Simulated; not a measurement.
**Calculated gradients around a point defect for ZrO2 with yttrium replacing Zr**

Defect: yttrium replacing Zr, cell charge -1, 24 atoms; a supercell of ZrO2 (fluorite type, Fm-3m) built from a COD entry, with the ions relaxed around the defect (PBE).

Space group Fm-3m (No. 225); a = 10.1400 Å.

| site | Wyckoff | site symmetry | x | y | z |
| --- | --- | --- | --- | --- | --- |
| Y | 4a | m-3m | 0.0000 | 0.0000 | 0.0000 |
| Zr2 | 24d | m.mm | 0.2500 | 0.2500 | 0.0000 |
| Zr8 | 4b | m-3m | 0.5000 | 0.5000 | 0.5000 |
| O9 | 32f | .3m | 0.1296 | 0.1296 | 0.1296 |
| O12 | 32f | .3m | 0.6235 | 0.3765 | 0.3765 |

One atom of each set is listed; the run and its k-mesh use a cell of 24 atoms with edges of 7.17, 7.17, 7.17 Å.

All values are calculated (DFT, PBE, plane waves and PAW, scalar-relativistic, 420 eV cutoff, Γ-centred 3×3×3 k-points, Fermi–Dirac smearing 0.01 eV, cell charge -1), not measured.

Conventions: |V_zz| ≥ |V_yy| ≥ |V_xx|, η = (V_xx − V_yy)/V_zz, C_Q = eQV_zz/h.

Moments used: Q(17O) = -25.58 mb; Q(91Zr) = -176.0 mb. A dash for C_Q marks nuclei without such a moment.

Question: What gradients do the nuclei at and around the defect feel?

Answer: The run is not spin-polarised.

| site | atoms alike | distance (Å) | V_zz (10²¹ V/m²) | η | C_Q (MHz) |
| --- | --- | --- | --- | --- | --- |
| Y | 1 | 0.00 | 0.00 | – | – |
| O9 | 8 | 2.28 | -1.23 | 0.00 | 0.764 |
| Zr2 | 6 | 3.59 | 2.22 | 0.43 | -9.44 |
| O12 | 8 | 4.21 | -0.92 | 0.00 | 0.570 |
| Zr8 | 1 | 5.07 | 0.00 | – | 0 |

In the pure host every site is cubic and has no gradient, so all of these come from the defect and its images.

The impurity has 8 O at 2.28 Å.

The defect repeats with the cell of 24 atoms, so it feels its images. Zr2, O12 and Zr8 lie about as near to a second image as to the first, so V_zz and η there (zeros too) aren't those beside a lone defect. The relaxation keeps the site symmetry m-3m of the start, so the impurity can't leave its site; a start off the site could end lower. This high-symmetry form of ZrO2 is unstable when cold, to shifts of the oxygen columns, towards the tetragonal form. The symmetry of the cell holds that distortion back, wholly or in part, and it would change the field gradients, the more the larger the distortion. A uniform background compensates the cell's charge. Without spin–orbit coupling (the program notes it for Y and Zr) the gradients can shift by some per cent, and by up to a factor of two, as the program warns. The cell keeps the host's lattice, and with the defect in it the PBE pressure is 8 GPa (in a charged cell this depends on the convention for the mean potential).

Timing: the run behind this (24 atoms in its input) took 39 s on one thread of Arm Neoverse V1, with a peak memory of 0.63 GiB. Launch command: `dft run input.yaml --threads 1 --pin off --max-ram 3072MiB --backend cpu --events-out ev --progress --plain --runs-dir out`. The machine was shared, and the program was a development build.
